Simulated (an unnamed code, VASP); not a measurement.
# CoO: VASP beside the unnamed code, part 2 of 2

Aim: how closely do two programs agree when they are given the same cell, functional and k mesh? The cell is taken from a series of runs on this material, whose earlier steps may have relaxed, scaled, displaced or heated it; both programs get it as it stands.

VASP 6.6.1 and the unnamed code.

So far: The starting structure; the unnamed code: single point, PBE, pair 1; VASP: single point, PBE, pair 1.

In doubt: warnings of the run leave room for a lower electronic state (steps 2, 8), so energies may not be the lowest and differences between runs may mislead.

### 4. Comparison

Known differences besides the potentials themselves: VASP starts from the moments at which the unnamed code ended; the data sets hold 69 valence electrons in the unnamed code (on its default PAW (the set named soft_2) files) and 45 in VASP; the cutoff is 420 eV in the unnamed code and 520 eV in VASP; site moments are counted in spheres of each program's own size. Total energies have different zeros and are not compared.

Compared:

| quantity | unnamed code | VASP | difference |
| --- | --- | --- | --- |
| total moment (μB) | 8.73 | 8.63 | +0.11 |
| moment on Co1 (μB) | 2.48 | 2.54 | -0.06 |
| moment on Co2 (μB) | 2.48 | 2.54 | -0.06 |
| moment on Co3 (μB) | 2.48 | 2.54 | -0.06 |
| moment on O4 (μB) | 0.32 | 0.29 | +0.03 |
| moment on O5 (μB) | 0.32 | 0.29 | +0.03 |
| moment on O6 (μB) | 0.32 | 0.29 | +0.03 |

### 5. The unnamed code: single point, PBE, pair 2

With cell and atoms fixed, the geometry can't cause a difference; cores, projectors, grids and the points listed under the comparison can.

The cell is taken from a series of runs on this material, whose earlier steps may have relaxed, scaled, displaced or heated it; both programs get it as it stands.

Input file input.yaml:

```yaml
crystal:
  lattice:
    - [-1.505469545, -0.869183247, -2.439926906]
    - [1.505469545, -0.869183247, -2.439926906]
    - [0.0, -6.953465976, 2.439926906]
  atoms:
    - { symbol: Co, position: [0.666666667, 0.666666667, 0.333333333], spin: 3.0 }
    - { symbol: Co, position: [0.333333333, 0.333333333, 0.666666667], spin: 3.0 }
    - { symbol: Co, position: [0.0, 0.0, 0.0], spin: -3.0 }
    - { symbol: O, position: [0.0, 0.0, 0.5] }
    - { symbol: O, position: [0.666666667, 0.666666667, 0.833333333] }
    - { symbol: O, position: [0.333333333, 0.333333333, 0.166666667] }
magnetization:
  spin_polarized: true
kpoints:
  mp_grid: { grid: [10, 10, 4] }
hamiltonian:
  xc: pbe
scf:
  occupations: { method: fermi_dirac, width: 0.05 }
output:
  eigenvalues: true
```

Started as:

```sh
dft run input.yaml --threads 4 --pin off --max-ram 8192MiB --backend cpu --events-out ev --progress --plain --runs-dir out
```

Numbers of over 12 decimals in the logs are rounded to 6 here.

The program printed:

```text
[...]
Crystal: 6 atoms, lattice volume = 57.469 Å³
Basis set: ecut = 420 eV, 1057 PW (Γ)
Bands: 47, of which v1, the nominal top of the filled ones, is band 35 counted from 1 (34 counted from 0)
Symmetry: 4 space group operations
[...]
k-points: 117 of 400
[...]
Starting moments: Σ|m| = 9 μB on 3 of 6 sites
[...]
k-point 0 ↑: bands = [... 31 lower, 11.8129, 13.4387, 13.4591, 13.7506, 13.7599, 13.7809, 15.1740, 15.7334, ... 8 higher]
  k-point 1 ↑: bands = [... 31 lower, 12.1270, 13.4376, 13.4582, 13.5800, 13.5870, 13.8212, 15.6662, 15.7729, ... 8 higher]
  k-point 2 ↑: bands = [... 31 lower, 12.5195, 13.3060, 13.3061, 13.4674, 13.4833, 13.8564, 15.8100, 15.8358, ... 8 higher]
  k-point 116 ↓: bands = [... 31 lower, 14.0493, 14.1475, 14.2999, 14.3288, 15.1154, 15.3361, 16.4146, 16.4513, ... 8 higher]
[key lines of the parts left out:]
SCF converged after 20 iterations
Magnetization: 3.0017 μB (36.0009 up, 32.9991 down)
Free energy (F): -17076.668091 eV
Fermi energy:    14.073107 eV
```

The job ended after 25 s (4 threads of Arm Neoverse V1, shared host; peak memory 0.74 GiB).

### 6. VASP: single point, PBE, pair 2

The same cell, functional, mesh and smearing now go to VASP, with its own data sets.

Input file INCAR:

```
SYSTEM = CoO
PREC = Accurate
ENCUT = 520
EDIFF = 1E-06
NELM = 200
ISMEAR = -1
SIGMA = 0.05
LREAL = .FALSE.
ALGO = Normal
GGA = PE
NBANDS = 33
ISPIN = 2
MAGMOM = 2.44 2.44 -2.35 0.3 0.02 0.02
LASPH = .TRUE.
LMAXMIX = 4
LORBIT = 11
LWAVE = .FALSE.
LCHARG = .FALSE.
ISIF = 2
GGA_COMPAT = .FALSE.
KPAR = 2
```

Input file POSCAR:

```
CoO
1.0
   -1.5054695450     -0.8691832470     -2.4399269060
    1.5054695450     -0.8691832470     -2.4399269060
    0.0000000000     -6.9534659760      2.4399269060
Co O
3 3
Direct
    0.6666666667      0.6666666667      0.3333333333
    0.3333333333      0.3333333333      0.6666666667
    1.0000000000      1.0000000000      0.0000000000
    1.0000000000      1.0000000000      0.5000000000
    0.6666666667      0.6666666667      0.8333333333
    0.3333333333      0.3333333333      0.1666666667
```

Input file KPOINTS:

```
Automatic mesh
0
Gamma
10 10 4
0 0 0
```

The projector-augmented-wave data sets are Co and O (PBE family, release 64).

Started as:

```sh
mpirun -np 2 vasp_std
```

The program printed:

```text
[... set-up lines as in an earlier step ...]
 entering main loop
       N       E                     dE             d eps       ncg     rms          rms(c)
DAV:   1     0.425660171431E+03    0.42566E+03   -0.20319E+04 15508   0.167E+03
DAV:   2     0.980721116422E+01   -0.41585E+03   -0.38101E+03 15890   0.392E+02
DAV:   3    -0.449313250587E+02   -0.54739E+02   -0.51205E+02 18423   0.158E+02
DAV:   4    -0.468426879324E+02   -0.19114E+01   -0.18957E+01 18093   0.318E+01
[...]
DAV:  22    -0.395163946829E+02    0.47375E-05   -0.11707E-04 23347   0.803E-02    0.309E-02
DAV:  23    -0.395163958210E+02   -0.11381E-05   -0.11334E-05 20612   0.703E-02    0.328E-02
DAV:  24    -0.395163950403E+02    0.78066E-06   -0.52995E-06 14511   0.343E-02
   1 F= -.39516395E+02 E0= -.39474288E+02  d E =-.842144E-01  mag=     2.9990
```

OUTCAR, selected parts (step 6):

```text
  Total       -1.6010031      0.6553757     -1.2982803      0.0000000     -0.8894527      0.0000000
  in kB      -44.6344433     18.2712494    -36.1948178      0.0000000    -24.7970952      0.0000000
  external PRESSURE =     -20.8526705 kB  Pullay stress =       0.0000000 kB

 POSITION                                       TOTAL-FORCE (eV/Angst)
 -----------------------------------------------------------------------------------
      0.00000     -3.47673     -2.43993         0.000000     -0.189792      0.078998
      0.00000     -5.21510      0.00000         0.000000      0.189792     -0.078998
      0.00000      0.00000      0.00000        -0.000000      0.000000     -0.000000
      0.00000     -3.47673      1.21996        -0.000000      0.000000     -0.000000
      0.00000     -6.95347     -1.21996         0.000000     -0.035995      0.010853
      0.00000     -1.73837     -1.21996         0.000000      0.035995     -0.010853
 -----------------------------------------------------------------------------------
    total drift:                               -0.000000     -0.000000      0.000000

  FREE ENERGIE OF THE ION-ELECTRON SYSTEM (eV)
  ---------------------------------------------------
  free  energy   TOTEN  =       -39.5163950403 eV

  energy  without entropy=      -39.4321806018  energy(sigma->0) =      -39.47428782

 magnetization (x)
# of ion       s       p       d       tot
------------------------------------------
    1        0.009   0.006   2.489   2.504
    2        0.009   0.006   2.489   2.504
    3        0.003   0.006  -2.402  -2.393
    4        0.027   0.257   0.000   0.284
    5        0.002   0.019   0.000   0.021
    6        0.002   0.019   0.000   0.021
--------------------------------------------------
tot          0.052   0.313   2.576   2.941

[... 1 part as in an earlier step ...]

[... 2 further parts left out ...]
[key lines of the parts left out:]
E-fermi :   8.0329
```

The run ends at a pressure of -2.09 GPa, with forces up to 0.21 eV/Å.

### 7. Differences

What differs besides the data sets and the points named for the pairs above, as far as they apply: the data sets hold 69 valence electrons in the unnamed code (on its default PAW (the set named soft_2) files) and 45 in VASP. Total energies have different zeros and are not compared.

Both answers:

| quantity | unnamed code | VASP | difference |
| --- | --- | --- | --- |
| total moment (μB) | 3.00 | 3.00 | 0.00 |
| moment on Co1 (μB) | 2.44 | 2.50 | -0.06 |
| moment on Co2 (μB) | 2.44 | 2.50 | -0.06 |
| moment on Co3 (μB) | -2.35 | -2.39 | +0.04 |
| moment on O4 (μB) | 0.30 | 0.28 | +0.02 |

VASP's last cycles still show a density residual of 3e-03, so its state may not be settled.

### 8. The unnamed code: single point, PBEsol

A single point takes one fixed geometry, so differences don't come from the geometry; what else differs is listed under the comparison.

The cell is taken from a series of runs on this material, whose earlier steps may have relaxed, scaled, displaced or heated it; both programs get it as it stands.

Changes to input.yaml since step 5:

```diff
@@ -8,3 +8,3 @@
     - { symbol: Co, position: [0.333333333, 0.333333333, 0.666666667], spin: 3.0 }
-    - { symbol: Co, position: [0.0, 0.0, 0.0], spin: -3.0 }
+    - { symbol: Co, position: [0.0, 0.0, 0.0], spin: 3.0 }
     - { symbol: O, position: [0.0, 0.0, 0.5] }
@@ -17,3 +17,3 @@
 hamiltonian:
-  xc: pbe
+  xc: pbesol
 scf:
```

Started as:

```sh
dft run input.yaml --threads 4 --pin off --max-ram 8192MiB --backend cpu --events-out ev --progress --plain --runs-dir out
```

The program printed:

```text
[...]
Crystal: 6 atoms, lattice volume = 57.469 Å³
Basis set: ecut = 420 eV, 1057 PW (Γ)
Bands: 47, of which v1, the nominal top of the filled ones, is band 35 counted from 1 (34 counted from 0)
Symmetry: 12 space group operations
[...]
k-points: 117 of 400
[...]
Starting moments: Σ|m| = 9 μB on 3 of 6 sites
[...]
k-point 0 ↑: bands = [... 31 lower, 11.3622, 11.3622, 11.7742, 11.7742, 13.5326, 13.5326, 13.5368, 13.5368, ... 8 higher]
  k-point 1 ↑: bands = [... 31 lower, 11.4907, 11.5092, 11.5242, 11.9954, 12.9642, 12.9683, 13.9040, 13.9142, ... 8 higher]
  k-point 2 ↑: bands = [... 31 lower, 11.5639, 12.0875, 12.2555, 12.2555, 12.2686, 12.2686, 14.0348, 14.0472, ... 8 higher]
  k-point 116 ↓: bands = [... 31 lower, 14.1606, 14.1831, 14.8942, 14.8942, 15.1011, 15.1011, 16.5942, 16.5946, ... 8 higher]
[key lines of the parts left out:]
SCF converged after 15 iterations
Magnetization: 8.8272 μB (38.9136 up, 30.0864 down)
Free energy (F): -16956.809287 eV
Fermi energy:    13.982876 eV
```

Run time: 16 s. Hardware: 4 threads of Arm Neoverse V1, shared host; peak memory 0.73 GiB.

### 9. VASP: single point, PBEsol

The same cell, functional, mesh and smearing now go to VASP, with its own data sets.

Changes to INCAR since step 6:

```diff
@@ -9,6 +9,6 @@
 ALGO = Normal
-GGA = PE
-NBANDS = 33
+GGA = PS
+NBANDS = 36
 ISPIN = 2
-MAGMOM = 2.44 2.44 -2.35 0.3 0.02 0.02
+MAGMOM = 2.49 2.49 2.49 0.34 0.34 0.34
 LASPH = .TRUE.
```

POSCAR is that of step 6.

KPOINTS is that of step 6.

Started as:

```sh
mpirun -np 2 vasp_std
```

The program printed:

```text
[banner, memory and clock lines left out]
running    2 mpi-ranks, on    1 nodes
[...]
|                                                                             |
|               ----> ADVICE to this user running VASP <----                  |
|                                                                             |
|     You enforced a specific xc type in the INCAR file but a different       |
|     [... a line on the potential file left out ...]
|     I HOPE YOU KNOW WHAT YOU ARE DOING!                                     |
|                                                                             |

 LDA part: xc-table for (Slater+PW92), standard interpolation
 POSCAR, INCAR and KPOINTS ok, starting setup
[...]
entering main loop
       N       E                     dE             d eps       ncg     rms          rms(c)
DAV:   1     0.423036377627E+03    0.42304E+03   -0.19954E+04 16952   0.153E+03
DAV:   2     0.618577631342E+01   -0.41685E+03   -0.37809E+03 17280   0.371E+02
DAV:   3    -0.475072645003E+02   -0.53693E+02   -0.49636E+02 18888   0.145E+02
DAV:   4    -0.493272269051E+02   -0.18200E+01   -0.18019E+01 19480   0.284E+01
[...]
DAV:  16    -0.419158092019E+02    0.11031E-05   -0.73106E-06 21440   0.223E-02    0.649E-03
DAV:  17    -0.419158103069E+02   -0.11049E-05   -0.34827E-06  9104   0.973E-03    0.817E-03
DAV:  18    -0.419158100657E+02    0.24117E-06   -0.21940E-07  9004   0.678E-03
   1 F= -.41915810E+02 E0= -.41866456E+02  d E =-.987087E-01  mag=     8.7503
```

Hardware: 2 MPI ranks of Intel Xeon Platinum 8488C (Sapphire Rapids), shared host.

From OUTCAR (step 9):

```text
  Total       -3.4239635     -3.4354970     -3.5418882      0.0000000     -0.0008324      0.0000000
  in kB      -95.4568426    -95.7783855    -98.7444707      0.0000000     -0.0232070      0.0000000
  external PRESSURE =     -96.6598996 kB  Pullay stress =       0.0000000 kB

 POSITION                                       TOTAL-FORCE (eV/Angst)
 -----------------------------------------------------------------------------------
      0.00000     -3.47673     -2.43993        -0.000000      0.000000      0.000000
      0.00000     -5.21510      0.00000         0.000000     -0.000000     -0.000000
      0.00000      0.00000      0.00000        -0.000000      0.000000     -0.000000
      0.00000     -3.47673      1.21996        -0.000000      0.000000      0.000000
      0.00000     -6.95347     -1.21996        -0.000000      0.000000      0.000000
      0.00000     -1.73837     -1.21996        -0.000000     -0.000000      0.000000
 -----------------------------------------------------------------------------------
    total drift:                               -0.000000     -0.000000      0.000000

  FREE ENERGIE OF THE ION-ELECTRON SYSTEM (eV)
  ---------------------------------------------------
  free  energy   TOTEN  =       -41.9158100657 eV

  energy  without entropy=      -41.8171013382  energy(sigma->0) =      -41.86645570

 magnetization (x)
# of ion       s       p       d       tot
------------------------------------------
    1        0.020   0.018   2.514   2.552
    2        0.020   0.018   2.514   2.552
    3        0.020   0.018   2.514   2.552
    4        0.029   0.283   0.000   0.312
    5        0.029   0.283   0.000   0.312
    6        0.029   0.283   0.000   0.312
--------------------------------------------------
tot          0.148   0.901   7.543   8.592

[... 2 parts as in an earlier step ...]

[... 1 further part left out ...]
[key lines of the parts left out:]
E-fermi :   7.9439
```

The run ends at a pressure of -9.67 GPa.

### 10. Differences

What differs besides the data sets and the points named for the pairs above, as far as they apply: the data sets hold 69 valence electrons in the unnamed code (on its default PAW (the set named soft_2) files) and 45 in VASP; the unnamed code makes its cores anew for this functional, VASP keeps those of its PBE data sets. Total energies have different zeros and are not compared.

Compared:

| quantity | unnamed code | VASP | difference |
| --- | --- | --- | --- |
| total moment (μB) | 8.83 | 8.75 | +0.08 |
| moment on Co1 (μB) | 2.49 | 2.55 | -0.06 |
| moment on Co2 (μB) | 2.49 | 2.55 | -0.06 |
| moment on Co3 (μB) | 2.49 | 2.55 | -0.06 |
| moment on O4 (μB) | 0.34 | 0.31 | +0.03 |
| moment on O5 (μB) | 0.34 | 0.31 | +0.03 |
| moment on O6 (μB) | 0.34 | 0.31 | +0.03 |

### 11. Results

```
difference in total moment (single point, PBE, pair 1) : 0.11 μB
difference in total moment (single point, PBE, pair 2) : 0.0027 μB
difference in total moment (single point, PBEsol)      : 0.077 μB
```

In words: The difference in total moment is 0.11 μB (single point, PBE, pair 1). The data sets hold unlike numbers of valence electrons (69 in the unnamed code and 45 in VASP), so part of the differences may come from the potentials. Pairs 1 and 2 hold one cell, so they aren't independent. 4 further pairs of this series are not shown here. Such differences can come from data sets, numerical settings and the points named under the comparisons, not from the functional's error against experiment.

[Lines on the potential files, build, host, timing and source positions are cut from VASP's logs without a mark.]

[Logs are printed without paths, hosts, clocks, repeated set-up lines and the standing remarks that a program may print on its own settings, such as how far it seeks lower states.]

[Hosts, paths, dates, database ids (printed as entryN), source tags and the programs' standing remarks are cut or masked in the printed files.]

[VASP runs that did not converge can be left out without a line of their own.]
